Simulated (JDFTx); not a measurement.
# Sn (Immm) in JDFTx: equation of state

How stiff is Sn in PBEsol, and what volume does it want? The cell is scaled to several volumes.

Program: JDFTx 1.7.0 (patched build). These are calculated values, not measurements. Logs are shortened: lines on timing, memory, paths and dates and some standing lists are left out, and cuts for length are marked. The log counts tension as positive stress, the text compression.

## Step 1: The crystal as given

Symmetry: Immm, No. 71, orthorhombic system. The conventional cell has a = 3.453 Å, b = 3.551 Å, c = 4.677 Å, α = 90.00°, β = 90.00°, γ = 90.00°. Sn (site symmetry mmm) is surrounded by 12 Sn at 3.41 to 3.55 Å.

This isn't the form of Sn at room conditions, which is tetragonal (white tin).

## Step 2: Equation of state, PBEsol, 26.95 Å³/atom (volume scaled by 0.94)

The input, Sn.in:

```
lattice \
   -3.1960817393     3.1960817393     3.1960817393 \
    3.2868028720    -3.2868028720     3.2868028720 \
    4.3286205328     4.3286205328    -4.3286205328
coords-type Lattice
ion Sn     0.0000000000     0.0000000000     0.0000000000 1

ion-species pseudo/Sn.upf
elec-cutoff 36
elec-ex-corr gga-PBEsol
kpoint-folding 11 11 11
elec-smearing Fermi 0.0018374661
elec-n-bands 13
electronic-SCF nIterations 100 energyDiffThreshold 1e-09
electronic-minimize nIterations 30 energyDiffThreshold 1e-7
forces-output-coords Cartesian

dump-name run.$VAR
dump End Ecomponents EigStats BandEigs Kpoints Forces Stress
```

Potentials or basis: PseudoDojo-SR-PBEsol-0.4.1-standard with smoothed tails.

Launch:

```console
$ jdftx -c 1 -i Sn.in -o Sn.out
```

The log of the run:

```text
*************** JDFTx 1.7.0 (patched build) ***************

Input parsed successfully to the following command list (including defaults):
[... the input with its defaults ...]

---------- Setting up symmetries ----------

Found 8 point-group symmetries of the bravais lattice
Found 8 space-group symmetries with basis
Applied RMS atom displacement 0 bohrs to make symmetries exact.

---------- Initializing the Grid ----------
R =
[     -3.19608      3.19608      3.19608  ]
[       3.2868      -3.2868       3.2868  ]
[      4.32862      4.32862     -4.32862  ]
unit cell volume = 181.887
G =
[ 1.15246e-17    0.95582   0.725772  ]
[   0.982951 6.70283e-18   0.725772  ]
[   0.982951    0.95582 -2.9504e-17  ]
Minimum fftbox size, Smin = [  36  36  36  ]
Chosen fftbox size, S = [  36  36  36  ]

---------- Exchange Correlation functional ----------
Initalized PBEsol GGA exchange.
Initalized PBEsol GGA correlation.

---------- Setting up pseudopotentials ----------
Width of ionic core gaussian charges (only for fluid interactions / plotting) set to 0

Reading pseudopotential file 'pseudo/Sn.upf':
  'Sn' pseudopotential, 'PBESOL' functional
  Generated using ONCVPSP code by D. R. Hamann
  14 valence electrons, 3 orbitals, 6 projectors, 1001 radial grid points, with lMax = 2
    4D    l: 2   occupation: 10.0   eigenvalue: -0.947846
    5S    l: 0   occupation:  2.0   eigenvalue: -0.389375
    5P    l: 1   occupation:  2.0   eigenvalue: -0.136297
  Core radius for overlap checks: 2.33 bohrs.

Initialized 1 species with 1 total atoms.

Folded 1 k-points by 11x11x11 to 1331 k-points.

---------- Setting up k-points, bands, fillings ----------
Reduced to 216 k-points under symmetry.
Computing the number of bands and number of electrons
Calculating initial fillings.
nElectrons:  14.000000   nBands: 13   nStates: 216

----- Setting up reduced wavefunction bases (one per k-point) -----
average nbasis = 1876.489 , ideal nbasis = 1876.501

---------- Setting up ewald sum ----------
Optimum gaussian width for ewald sums = 2.235098 bohr.
Real space sum over 2197 unit cells with max indices [  6  6  6  ]
Reciprocal space sum over 2197 terms with max indices [  6  6  6  ]

---------- Allocating electronic variables ----------
Initializing wave functions:  linear combination of atomic orbitals
Note: number of bands (13) exceeds available atomic orbitals (9)
Sn pseudo-atom occupations:   s ( 2 )  p ( 2 )  d ( 10 )
	FillingsUpdate:  mu: +0.419531401  nElectrons: 14.000000
LCAOMinimize: Iter:   0  F: -67.7015229069436799  |grad|_K:  6.354e-05  alpha:  1.000e+00
	FillingsUpdate:  mu: +0.419798333  nElectrons: 14.000000
LCAOMinimize: Iter:   1  F: -67.7015842683073430  |grad|_K:  5.724e-07  alpha:  8.351e-01  linmin: -4.445e-02  cgtest:  5.128e-01
LCAOMinimize: Encountered beta<0, resetting CG.
	FillingsUpdate:  mu: +0.419800240  nElectrons: 14.000000
LCAOMinimize: Iter:   2  F: -67.7015842737410480  |grad|_K:  4.232e-08  alpha:  9.087e-01  linmin: -1.356e-04  cgtest:  7.912e-04
	FillingsUpdate:  mu: +0.419800201  nElectrons: 14.000000
LCAOMinimize: Iter:   3  F: -67.7015842737715730  |grad|_K:  1.085e-09  alpha:  9.258e-01  linmin:  2.324e-02  cgtest: -2.789e-01
LCAOMinimize: Converged (|Delta F|<1.000000e-06 for 2 iters).

-------- Electronic minimization -----------
Will mix electronic density at each iteration.
	FillingsUpdate:  mu: +0.419800201  nElectrons: 14.000000
	FillingsUpdate:  mu: +0.410473248  nElectrons: 14.000000
SCF: Cycle:  0   F: -67.713830494329898   dF: -1.225e-02   |Residual|: 5.480e-03   |deigs|: 3.092e-01
	FillingsUpdate:  mu: +0.410311578  nElectrons: 14.000000
SCF: Cycle:  1   F: -67.713891347316633   dF: -6.085e-05   |Residual|: 3.165e-03   |deigs|: 4.615e-03
	FillingsUpdate:  mu: +0.410202876  nElectrons: 14.000000
SCF: Cycle:  2   F: -67.713895405355430   dF: -4.058e-06   |Residual|: 4.639e-04   |deigs|: 9.061e-04
	FillingsUpdate:  mu: +0.410217569  nElectrons: 14.000000
SCF: Cycle:  3   F: -67.713895802217749   dF: -3.969e-07   |Residual|: 9.881e-05   |deigs|: 2.645e-04
	FillingsUpdate:  mu: +0.410224116  nElectrons: 14.000000
SCF: Cycle:  4   F: -67.713895918773616   dF: -1.166e-07   |Residual|: 5.367e-05   |deigs|: 2.911e-04
	FillingsUpdate:  mu: +0.410227802  nElectrons: 14.000000
SCF: Cycle:  5   F: -67.713895934079318   dF: -1.531e-08   |Residual|: 2.517e-05   |deigs|: 1.554e-04
	FillingsUpdate:  mu: +0.410227583  nElectrons: 14.000000
SCF: Cycle:  6   F: -67.713895940581054   dF: -6.502e-09   |Residual|: 2.504e-06   |deigs|: 2.322e-04
	FillingsUpdate:  mu: +0.410227731  nElectrons: 14.000000
SCF: Cycle:  7   F: -67.713895941178066   dF: -5.970e-10   |Residual|: 8.496e-07   |deigs|: 8.910e-05
	FillingsUpdate:  mu: +0.410227718  nElectrons: 14.000000
SCF: Cycle:  8   F: -67.713895941455746   dF: -2.777e-10   |Residual|: 3.053e-07   |deigs|: 1.207e-04
SCF: Converged (|Delta E|<1.000000e-09 for 2 iters).

Setting wave functions to eigenvectors of Hamiltonian

# Stress tensor in Cartesian coordinates [Eh/a0^3]:
[  -1.8533e-06            0            0  ]
[            0  6.06657e-05            0  ]
[            0            0  1.40326e-05  ]

# Ionic positions in lattice coordinates:
ion Sn   0.000000000000000   0.000000000000000   0.000000000000000 1

# Forces in Cartesian coordinates:
force Sn  -0.000000000000000   0.000000000000000  -0.000000000000000 1

# Energy components:
   Eewald =      -49.9521282386054182
       EH =       16.5979791354755406
     Eloc =      -48.1767232879001313
      Enl =      -22.1716160721927764
      Exc =      -21.8094687062398940
 Exc_core =       10.9159581433216424
       KE =       46.8822453065198061
-------------------------------------
     Etot =      -67.7137537196212378
       TS =        0.0001422218345045
-------------------------------------
        F =      -67.7138959414557462

IonicMinimize: Iter:   0  F: -67.713895941455746  |grad|_K:  0.000e+00
IonicMinimize: Converged (|grad|_K<1.000000e-04).

#--- Lowdin population analysis ---
# oxidation-state Sn +0.032

Dumping 'run.eigStats' ...
	eMin: -0.382343 at state 5 ( [ +0.000000 +0.000000 +0.454545 ] spin 0 )
	HOMO: +0.409430 at state 70 ( [ +0.090909 +0.181818 +0.454545 ] spin 0 )
	mu  : +0.410228
	LUMO: +0.412526 at state 104 ( [ +0.090909 -0.454545 -0.272727 ] spin 0 )
	eMax: +1.206036 at state 213 ( [ +0.454545 +0.454545 -0.454545 ] spin 0 )
	HOMO-LUMO gap: +0.003097
	Optical gap  : +0.023617 at state 142 ( [ +0.181818 +0.181818 +0.272727 ] spin 0 )
Done!
```

Run time: 68 s. Hardware: 1 thread of Intel Xeon 6975P-C (Granite Rapids), shared host; peak memory 0.24 GiB.

Results:

| Item | Value |
| --- | --- |
| Free energy | -1842.5890 eV |
| Pressure | -0.7 GPa |
| Band gap on the k mesh | none (metal or under the smearing width) |

## Step 3: Equation of state, PBEsol, 27.53 Å³/atom (volume scaled by 0.96)

The input, Sn.in:

```
lattice \
   -3.2185900986     3.2185900986     3.2185900986 \
    3.3099501337    -3.3099501337     3.3099501337 \
    4.3591047804     4.3591047804    -4.3591047804
coords-type Lattice
ion Sn     0.0000000000     0.0000000000     0.0000000000 1

ion-species pseudo/Sn.upf
elec-cutoff 36
elec-ex-corr gga-PBEsol
kpoint-folding 11 11 11
elec-smearing Fermi 0.0018374661
elec-n-bands 13
electronic-SCF nIterations 100 energyDiffThreshold 1e-09
electronic-minimize nIterations 30 energyDiffThreshold 1e-7
forces-output-coords Cartesian

dump-name run.$VAR
dump End Ecomponents EigStats BandEigs Kpoints Forces Stress ElecDensity Dtot KEdensity
```

Potentials or basis: PseudoDojo-SR-PBEsol-0.4.1-standard with smoothed tails.

Launch:

```console
$ jdftx -c 1 -i Sn.in -o Sn.out
```

It took 71 s on 1 thread of Intel Xeon 6975P-C (Granite Rapids), shared host; peak memory 0.24 GiB.

Results (log left out):

```
Free energy            : -1842.5845 eV
Pressure               : -1.8 GPa
Band gap on the k mesh : none (metal or under the smearing width)
```

## Step 4: Equation of state, PBEsol, 28.10 Å³/atom (volume scaled by 0.98)

Sn.in, as its differences from that of step 3:

```diff
@@ -1,5 +1,5 @@
 lattice \
-   -3.2185900986     3.2185900986     3.2185900986 \
-    3.3099501337    -3.3099501337     3.3099501337 \
-    4.3591047804     4.3591047804    -4.3591047804
+   -3.2407879732     3.2407879732     3.2407879732 \
+    3.3327780973    -3.3327780973     3.3327780973 \
+    4.3891685221     4.3891685221    -4.3891685221
 coords-type Lattice
```

Launch:

```console
$ jdftx -c 1 -i Sn.in -o Sn.out
```

Wall time 70 s (1 thread of Intel Xeon 6975P-C (Granite Rapids), shared host); peak memory 0.25 GiB.

Results (log left out):

- Free energy: -1842.5765 eV
- Pressure: -2.7 GPa
- Band gap on the k mesh: none (metal or under the smearing width)

## Step 5: Equation of state, PBEsol, 28.67 Å³/atom

Sn.in, as its differences from that of step 4:

```diff
@@ -1,5 +1,5 @@
 lattice \
-   -3.2407879732     3.2407879732     3.2407879732 \
-    3.3327780973    -3.3327780973     3.3327780973 \
-    4.3891685221     4.3891685221    -4.3891685221
+   -3.2626858535     3.2626858535     3.2626858535 \
+    3.3552975514    -3.3552975514     3.3552975514 \
+    4.4188259657     4.4188259657    -4.4188259657
 coords-type Lattice
```

Potentials or basis: PseudoDojo-SR-PBEsol-0.4.1-standard with smoothed tails.

Launch:

```console
$ jdftx -c 1 -i Sn.in -o Sn.out
```

The log of the run:

```text
*************** JDFTx 1.7.0 (patched build) ***************

Input parsed successfully to the following command list (including defaults):
[... the input with its defaults ...]

---------- Setting up symmetries ----------

Found 8 point-group symmetries of the bravais lattice
Found 8 space-group symmetries with basis
Applied RMS atom displacement 0 bohrs to make symmetries exact.

---------- Initializing the Grid ----------
R =
[     -3.26269      3.26269      3.26269  ]
[       3.3553      -3.3553       3.3553  ]
[      4.41883      4.41883     -4.41883  ]
unit cell volume = 193.497
G =
[ 1.89014e-17   0.936308   0.710956  ]
[   0.962885 3.9396e-19   0.710956  ]
[   0.962885   0.936308 -1.83826e-17  ]
Minimum fftbox size, Smin = [  36  36  36  ]
Chosen fftbox size, S = [  36  36  36  ]

---------- Exchange Correlation functional ----------
Initalized PBEsol GGA exchange.
Initalized PBEsol GGA correlation.

---------- Setting up pseudopotentials ----------
Width of ionic core gaussian charges (only for fluid interactions / plotting) set to 0
[... 63 lines left out ...]
	FillingsUpdate:  mu: +0.377184326  nElectrons: 14.000000
SCF: Cycle:  8   F: -67.713024794843818   dF: -3.019e-10   |Residual|: 1.655e-07   |deigs|: 1.014e-04
SCF: Converged (|Delta E|<1.000000e-09 for 2 iters).

Setting wave functions to eigenvectors of Hamiltonian

# Stress tensor in Cartesian coordinates [Eh/a0^3]:
[  9.94428e-05            0            0  ]
[            0  0.000155124            0  ]
[            0            0  0.000108469  ]

# Ionic positions in lattice coordinates:
ion Sn   0.000000000000000   0.000000000000000   0.000000000000000 1

# Forces in Cartesian coordinates:
force Sn   0.000000000000000  -0.000000000000000  -0.000000000000000 1

# Energy components:
   Eewald =      -48.9324109239531779
       EH =       17.1659302288138953
     Eloc =      -49.7479638862453584
      Enl =      -22.1817207598397736
      Exc =      -21.7921308029881580
 Exc_core =       10.9159590836572775
       KE =       46.8594409230792550
-------------------------------------
     Etot =      -67.7128961374760365
       TS =        0.0001286573677759
-------------------------------------
        F =      -67.7130247948438182

IonicMinimize: Iter:   0  F: -67.713024794843818  |grad|_K:  0.000e+00
IonicMinimize: Converged (|grad|_K<1.000000e-04).

#--- Lowdin population analysis ---
# oxidation-state Sn +0.030

Dumping 'run.eigStats' ...
	eMin: -0.414323 at state 5 ( [ +0.000000 +0.000000 +0.454545 ] spin 0 )
	HOMO: +0.376813 at state 141 ( [ +0.181818 +0.181818 +0.181818 ] spin 0 )
	mu  : +0.377184
	LUMO: +0.377682 at state 19 ( [ +0.000000 +0.181818 +0.181818 ] spin 0 )
	eMax: +1.138037 at state 213 ( [ +0.454545 +0.454545 -0.454545 ] spin 0 )
	HOMO-LUMO gap: +0.000869
	Optical gap  : +0.023069 at state 142 ( [ +0.181818 +0.181818 +0.272727 ] spin 0 )
Done!
```

Wall time 71 s (1 thread of Intel Xeon 6975P-C (Granite Rapids), shared host); peak memory 0.26 GiB.

What came out:

| Quantity | Value |
| --- | --- |
| Free energy | -1842.5653 eV |
| Pressure | -3.6 GPa |
| Band gap on the k mesh | none (metal or under the smearing width) |

## Step 6: Equation of state, PBEsol, 29.25 Å³/atom (volume scaled by 1.02)

Sn.in, as its differences from that of step 5:

```diff
@@ -1,5 +1,5 @@
 lattice \
-   -3.2626858535     3.2626858535     3.2626858535 \
-    3.3552975514    -3.3552975514     3.3552975514 \
-    4.4188259657     4.4188259657    -4.4188259657
+   -3.2842936742     3.2842936742     3.2842936742 \
+    3.3775187126    -3.3775187126     3.3775187126 \
+    4.4480905666     4.4480905666    -4.4480905666
 coords-type Lattice
```

Potentials or basis: PseudoDojo-SR-PBEsol-0.4.1-standard with smoothed tails.

Launch:

```console
$ jdftx -c 1 -i Sn.in -o Sn.out
```

Wall time 72 s (1 thread of Intel Xeon 6975P-C (Granite Rapids), shared host); peak memory 0.26 GiB.

It converged, with:

| Item | Value |
| --- | --- |
| Free energy | -1842.5513 eV |
| Pressure | -4.3 GPa |
| Band gap on the k mesh | none (metal or under the smearing width) |

## Step 7: Equation of state, PBEsol, 29.82 Å³/atom (volume scaled by 1.04)

Sn.in, as its differences from that of step 6:

```diff
@@ -1,5 +1,5 @@
 lattice \
-   -3.2842936742     3.2842936742     3.2842936742 \
-    3.3775187126    -3.3775187126     3.3775187126 \
-    4.4480905666     4.4480905666    -4.4480905666
+   -3.3056208541     3.3056208541     3.3056208541 \
+    3.3994512669    -3.3994512669     3.3994512669 \
+    4.4769750809     4.4769750809    -4.4769750809
 coords-type Lattice
```

Launch:

```console
$ jdftx -c 1 -i Sn.in -o Sn.out
```

It took 73 s on 1 thread of Intel Xeon 6975P-C (Granite Rapids), shared host; peak memory 0.26 GiB.

The run converged. Its results:

- Free energy: -1842.5348 eV
- Pressure: -4.9 GPa
- Band gap on the k mesh: none (metal or under the smearing width)

## Step 8: Equation of state, PBEsol, 30.39 Å³/atom (volume scaled by 1.06)

Sn.in, as its differences from that of step 7:

```diff
@@ -1,5 +1,5 @@
 lattice \
-   -3.3056208541     3.3056208541     3.3056208541 \
-    3.3994512669    -3.3994512669     3.3994512669 \
-    4.4769750809     4.4769750809    -4.4769750809
+   -3.3266763317     3.3266763317     3.3266763317 \
+    3.4211044064    -3.4211044064     3.4211044064 \
+    4.5054916147     4.5054916147    -4.5054916147
 coords-type Lattice
```

Launch:

```console
$ jdftx -c 1 -i Sn.in -o Sn.out
```

Wall time 73 s (1 thread of Intel Xeon 6975P-C (Granite Rapids), shared host); peak memory 0.26 GiB.

It converged, with:

- Free energy: -1842.5161 eV
- Pressure: -5.5 GPa
- Band gap on the k mesh: none (metal or under the smearing width)

## Step 9: Equation of state, PBEsol

Potentials or basis: PseudoDojo-SR-PBEsol-0.4.1-standard with smoothed tails.

No new run: the results of the series are fitted here.

Results:

- Equilibrium volume: 26.61 Å³/atom (rough: see the caveat)
- Bulk modulus at fixed shape and positions: 57 GPa (rough)

Energy against volume, from the lowest point:
```tsv
volume (Å³/atom)	energy (meV/atom)
26.953	0.00
27.526	4.44
28.100	12.48
28.673	23.71
29.247	37.72
29.820	54.22
30.394	72.90
```

Caveat: the minimum lies near or beyond the end of the volumes run; the cell was scaled at fixed shape and fractional positions, which overstates the stiffness of a crystal with free parameters, most of all of layers and chains.
